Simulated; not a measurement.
Below is a relaxed structure of GeS. The cell was found from a structure generator's guess, not taken from experiment.

Theory: DFT PBE, scalar-relativistic, plane waves, PAW. Cutoff 420 eV, Γ-centred mesh, Gaussian smearing, no spin polarisation.

```
CELL_PARAMETERS angstrom
0.00000 2.71798 2.71798
2.71798 0.00000 2.71798
2.71798 2.71798 0.00000
ATOMIC_POSITIONS crystal
Ge 0.00000 0.00000 0.00000
S 0.50000 0.50000 0.50000
```

Formation energies are uncorrected and refer to the elements' standard structures at the same level.

Task: What space group does it have?

Result: Fm-3m (No. 225), the rock salt type. Conventional cell: a = 5.436 Å. Around Ge lie 6 S at 2.72 Å; around S lie 6 Ge at 2.72 Å.

Task: What is its formation energy per atom?

Result: −0.214 eV/atom.

Task: Is it a metal?

Result: No, the gap on the 12×12×12 mesh is 0.11 eV.

The last run used a 12×12×12 mesh for its 2-atom cell and Gaussian smearing of 0.01 eV. Kohn–Sham gaps at this level usually fall short of measured ones. The reference form of S is held partly by dispersion forces, which this level lacks. Small gaps are read on the mesh alone, and bands can cross between its points. A structure relaxed within its symmetry needn't be a true minimum. Another cell of GeS relaxed alike, in Pnma (a cell as deposited in COD), lies 56 meV/atom lower, so this cell isn't the stable form at this level.

Wall time of the runs, where recorded: PBE single point (2 atoms), 0.44 s; PBE cell relaxation (3 runs, 2 to 8 atoms), 2.2 to 17 s each. They ran on one thread of AMD EPYC 9R45 (Zen 5). Launch command: `dft run input.yaml --threads 1 --pin off --max-ram 2560MiB --backend cpu --events-out ev --progress --plain --runs-dir out`. Each time covers all that its run computed. The hosts were shared with other jobs. The program was a development build.
